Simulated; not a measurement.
## Property card for SrPb3

Theory: DFT PBE, scalar-relativistic, plane waves, PAW.

Settings: cutoff 420 eV, Γ-centred mesh 8×8×8 on the computed 4-atom cell, Gaussian smearing of 0.10 eV; no spin polarisation.

The structure is relaxed at this level of theory with its symmetry kept. Whether it is the stable form of this composition wasn't checked.

```cif
data_structure
_symmetry_space_group_name_H-M 'Pm-3m'
_symmetry_Int_Tables_number 221
_cell_length_a 5.0533
_cell_length_b 5.0533
_cell_length_c 5.0533
_cell_angle_alpha 90.000
_cell_angle_beta 90.000
_cell_angle_gamma 90.000
_cell_volume 129.04
loop_
_atom_site_label
_atom_site_type_symbol
_atom_site_symmetry_multiplicity
_atom_site_Wyckoff_symbol
_atom_site_fract_x
_atom_site_fract_y
_atom_site_fract_z
_atom_site_occupancy
Sr1 Sr 1 a 0.00000 0.00000 0.00000 1
Pb1 Pb 3 c 0.50000 0.50000 0.00000 1
```

Formation energy from the elements' standard states (uncorrected)?

-0.358 eV/atom.

Density of states at the Fermi level?

0.47 states/eV per cell.

Löwdin character within 0.5 eV of the Fermi level?

Pb 6p 82 %, Pb 6s 7 %, unprojected 10 %.

Bulk modulus?

35 GPa.

Its pressure derivative?

4.2.

Bader charges (e)?

Sr (1 in the cell) 1.23, Pb (3 in the cell) -0.41.

Spin-orbit coupling is left out, which matters for the bands of heavy elements.

Cost: 9 runs of about 6.3 core-minutes in all, on Arm Neoverse V2 (shared hosts).